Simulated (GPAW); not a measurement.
# TlI in GPAW: convergence with plane-wave cutoff (eV)

TlI:

```
Tl I
1.0
     4.19800    0.00000    0.00000
     0.00000    4.19800    0.00000
     0.00000    0.00000    4.19800
Tl I
1 1
Direct
  0.00000 0.00000 0.00000
  0.50000 0.50000 0.50000
```

- Program: GPAW 26.7.0
- Task: convergence study
- Functional: PBE
- Potentials or basis: GPAW PAW data sets (gpaw-data 1.2.1)
- Cutoff: 200 eV
- Basis: pw
- k mesh: 6 × 6 × 6
- Occupations: fermi-dirac, width 0.05 eV
- Spin: no spin polarisation

These are the settings of the first run; the series varies plane-wave cutoff (eV), with any setting tied to it.

Hardware: 1 thread of AMD EPYC 7R43 64-Core Processor (Zen 3), on a shared host.

```tsv
plane-wave cutoff (eV)	energy less the tightest run, at zero smearing (meV/atom)	pressure (GPa)	gap on the mesh (eV)	SCF cycles	CPU time (s)	peak memory (GiB)
200	554.11	-3.06	1.596	9	5.5	0.13
250	462.72	0.08	1.590	9	6.8	0.13
300	326.07	-1.90	1.588	9	8.6	0.14
350	163.52	-1.62	1.588	9	7.8	0.14
400	62.27	-0.42	1.586	9	7.5	0.15
500	4.29	0.97	1.584	9	12	0.16
600	0.43	1.15	1.584	9	13	0.17
800	0.12	1.15	1.584	9	19	0.19
1000	0.00	1.16	1.584	9	22	0.23
```

Against the tightest run, the energy stays within 1 meV/atom from 600 on; the pressure stays within 0.1 GPa from 600 on; the gap on the mesh stays within 0.01 eV from 250 on. The tightest run that finished is the yardstick and may itself not be fully converged.

Caveat, for the tightest run too: spin-orbit coupling is left out, which as a rule narrows the gap of such compounds by several tenths of an eV.
